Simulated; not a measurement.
# CdO (Monteponite) (Fm-3m): further runs, part 2 of 2

The steps go on from the part before.

## 5. Band structure, HF

File input.yaml:

```yaml
crystal:
  lattice:
    - [0.0, 2.3495, 2.3495]
    - [2.3495, 0.0, 2.3495]
    - [2.3495, 2.3495, 0.0]
  atoms:
    - { symbol: Cd, position: [0.0, 0.0, 0.0] }
    - { symbol: O, position: [0.5, 0.5, 0.5] }
hamiltonian:
  xc: hf
  pseudopotentials: { kind: paw }
kpoints:
  mp_grid: { grid: [5, 5, 5] }
  band_path:
    path:
      - [[0.0, 0.0, 0.0], [0.5, 0.0, 0.5], [0.5, 0.25, 0.75], [0.375, 0.375, 0.75], [0.0, 0.0, 0.0], [0.5, 0.5, 0.5], [0.625, 0.25, 0.625], [0.5, 0.25, 0.75], [0.5, 0.5, 0.5], [0.375, 0.375, 0.75]]
      - [[0.625, 0.25, 0.625], [0.5, 0.0, 0.5]]
    npoints: 4
scf:
  occupations: { method: fermi_dirac, width: 0.05 }
  n_extra_bands: 6
output:
  forces: true
  stress: true
  eigenvalues: true
  fatbands: false
```

Potentials or basis: built-in PAW.

Launch:

```bash
dft run input.yaml --threads 2 --pin off --max-ram 5632MiB --backend cpu --events-out ev --progress --plain --runs-dir out
```

Log:

```text
Warning: output.stress: scf.convergence.dr2_threshold = 1e-7 eV (the SCF's general default) is looser than the 2e-10 eV advised for a printed stress (1e-10 eV for each atom of the cell: 2). What an SCF threshold leaves in a stress goes as its square root, and in the free energy as the threshold itself, and one threshold admits the most on a small cell: of the crystals measured, under no hybrid functional and no lock of the moments, on runs that ended without the residual-converged pass, on stresses that held no estimate of that error, the worst erred by over 100 MPa in a component at 1e-7 eV an atom and by under 5 at 1e-10. Set scf.convergence.dr2_threshold to 2e-10 eV or tighter. The threshold is an SCF's pass mark: one that does not reach it within its budget of iterations ends unconverged, or closes short of it on a stop that the run arms, and scf.convergence.dr2_threshold's page says what that costs each kind of run
Warning: output.stress: scf.exx.energy_threshold = 1e-6 eV is looser than the 2e-8 eV advised for a stress under a hybrid functional (1e-8 eV for each atom of the cell: 2). Every SCF of the exchange loop can meet its threshold on dr2 while the loop round them stops early: no threshold on dr2 bounds what that leaves in the stress. Set scf.exx.energy_threshold to 2e-8 eV or tighter. The threshold is the loop's pass mark: a loop that does not reach it within its budget of cycles ends unconverged, and scf.exx.energy_threshold's page has the law
Warning: RAYON_NUM_THREADS=2 ignored (pool sized by the plan → 2); use --threads N
[... 119 lines left out ...]
  k-point 0: bands = ["-110.7413", "-66.5895", "-66.5895", "-66.5895", "-15.3856", "-1.7745", "-1.7745", "-1.7745", "-1.6879", "-1.6879", "6.5121", "6.5121", "6.5121", "17.2203", "32.6943", "35.8008", "35.8008", "35.8008", "38.7778"]
  k-point 1: bands = ["-110.7401", "-66.5976", "-66.5907", "-66.5907", "-15.0978", "-2.0452", "-2.0452", "-1.9169", "-1.5876", "-1.5876", "4.8679", "7.0396", "7.0396", "19.5350", "29.8501", "33.8706", "33.8706", "35.6371", "38.4780"]
  k-point 2: bands = ["-110.7384", "-66.6112", "-66.5925", "-66.5925", "-14.5927", "-2.5327", "-2.5327", "-2.3526", "-1.2992", "-1.2992", "3.4344", "7.8607", "7.8607", "22.0025", "27.2388", "31.1795", "31.1795", "36.7328", "40.8234"]
  k-point 9: bands = ["-110.7380", "-66.6070", "-66.6020", "-66.5965", "-14.5893", "-2.1772", "-1.9455", "-1.8420", "-1.1723", "-1.1368", "4.0500", "4.8871", "6.5135", "24.8983", "26.9302", "27.8962", "31.2745", "36.6686", "39.2067"]
```

It took 46 s on 2 threads of AMD EPYC 9R14 (Zen 4), shared host; peak memory 0.71 GiB.

What came out:

```
Free energy             : -8756.2603 eV
Pressure                : 3.9 GPa
Band gap on the k mesh  : 9.35 eV, indirect (least direct gap 10.71 eV)
Band gap along the path : 9.22 eV, indirect (least direct gap 10.71 eV)
```

Levels at the corners of the path, in eV from the valence-band top:
```tsv
point	band 10	band 11	band 12	band 13	band 14	band 15	band 16	band 17
Γ	-9.69	-1.49	-1.49	-1.49	9.22	24.69	27.80	27.80
X	-8.84	-5.09	-2.75	-2.75	14.73	19.75	21.08	25.44
W	-8.98	-3.66	-3.66	-2.02	17.23	19.69	19.69	21.94
K	-9.15	-4.16	-3.36	-1.56	16.46	19.18	19.60	24.74
Γ	-9.69	-1.49	-1.49	-1.49	9.22	24.69	27.80	27.80
L	-9.25	-4.72	0.00	0.00	14.22	19.06	22.78	22.78
U	-9.15	-4.16	-3.36	-1.56	16.46	19.18	19.60	24.74
W	-8.98	-3.66	-3.66	-2.02	17.23	19.69	19.69	21.94
L	-9.25	-4.72	0.00	0.00	14.22	19.06	22.78	22.78
K	-9.15	-4.16	-3.36	-1.56	16.46	19.18	19.60	24.74
U	-9.15	-4.16	-3.36	-1.56	16.46	19.18	19.60	24.74
X	-8.84	-5.09	-2.75	-2.75	14.73	19.75	21.08	25.44
```

Caveat: the k mesh is coarse (spacing up to 0.46 Å⁻¹), so the values aren't converged, least of all with exact exchange; the k mesh misses the band edges, so the gap on the mesh is wider than the one along the path; the pressure holds a Pulay correction of +1.4 GPa for the finite cutoff; the PAW data sets come from PBE, with cores solved anew for the run's functional, which leaves a small shift of forces and pressure; the thresholds are loose for stress.

## 6. Band structure, B3LYP

Changes to input.yaml since step 5:

```diff
@@ -9,3 +9,3 @@
 hamiltonian:
-  xc: hf
+  xc: b3lyp
   pseudopotentials: { kind: paw }
@@ -26 +26,5 @@
   fatbands: false
+  write_density: true
+  write_potential: true
+  elf: true
+  volumetric_format: npy
```

Potentials or basis: built-in PAW.

Launch:

```bash
dft run input.yaml --threads 2 --pin off --max-ram 5632MiB --backend cpu --events-out ev --progress --plain --runs-dir out
```

Wall time 94 s (2 threads of Intel Xeon Platinum 8259CL at 2.50GHz (Skylake/Cascade Lake), shared host); peak memory 0.71 GiB.

The run converged. Its results:

| Quantity | Value |
| --- | --- |
| Free energy | -8837.2643 eV |
| Pressure | 5.9 GPa |
| Band gap on the k mesh | 1.44 eV, indirect (least direct gap 2.68 eV) |
| Band gap along the path | 1.31 eV, indirect (least direct gap 2.68 eV) |

Levels at the corners of the path, in eV from the valence-band top:
```tsv
point	band 10	band 11	band 12	band 13	band 14	band 15	band 16	band 17
Γ	-7.21	-1.37	-1.37	-1.37	1.31	16.87	19.29	19.29
X	-6.47	-4.45	-2.40	-2.40	5.79	10.81	13.43	15.65
W	-6.58	-3.13	-3.13	-1.94	8.00	11.15	11.15	12.91
K	-6.76	-3.55	-3.01	-1.33	7.40	10.79	10.88	15.18
Γ	-7.21	-1.37	-1.37	-1.37	1.31	16.87	19.29	19.29
L	-6.93	-4.08	0.00	0.00	6.42	9.52	13.97	13.97
U	-6.76	-3.55	-3.01	-1.33	7.40	10.79	10.88	15.18
W	-6.58	-3.13	-3.13	-1.94	8.00	11.15	11.15	12.91
L	-6.93	-4.08	0.00	0.00	6.42	9.52	13.97	13.97
K	-6.76	-3.55	-3.01	-1.33	7.40	10.79	10.88	15.18
U	-6.76	-3.55	-3.01	-1.33	7.40	10.79	10.88	15.18
X	-6.47	-4.45	-2.40	-2.40	5.79	10.81	13.43	15.65
```

Caveat: the k mesh is coarse (spacing up to 0.46 Å⁻¹), so the values aren't converged, least of all with exact exchange; the k mesh misses the band edges, so the gap on the mesh is wider than the one along the path; the pressure holds a Pulay correction of +0.6 GPa for the finite cutoff; the PAW data sets come from PBE, with cores solved anew for the run's functional, which leaves a small shift of forces and pressure; the thresholds are loose for stress.

## 7. Summary

| level | cutoff (eV) | gap on the mesh (eV) | pressure (GPa) |
| --- | --- | --- | --- |
| r2SCAN0 | 500 | 2.13 | -2.5 |
| r2SCANh | 500 | 0.96 | -0.7 |
| r2SCAN50 | 500 | 4.21 | -5.2 |
| HF | 420 | 9.35 | 3.9 |
| B3LYP | 420 | 1.44 | 5.9 |

Alike in all rows: task band structure; potentials or basis built-in PAW; no spin polarisation; cell as given; k mesh 5 × 5 × 5; smearing fermi-dirac 0.05 eV; the mesh is coarse, so values aren't converged.

Caveats: all runs use coarse meshes; the k mesh misses the band edges, so the gap on the mesh is wider than the one along the path; the PAW data sets come from PBE, with cores solved anew for the run's functional, which leaves a small shift of forces and pressure; the thresholds are loose for stress.

Total energies depend on the potentials used, so only differences within one code and one set of settings carry meaning.
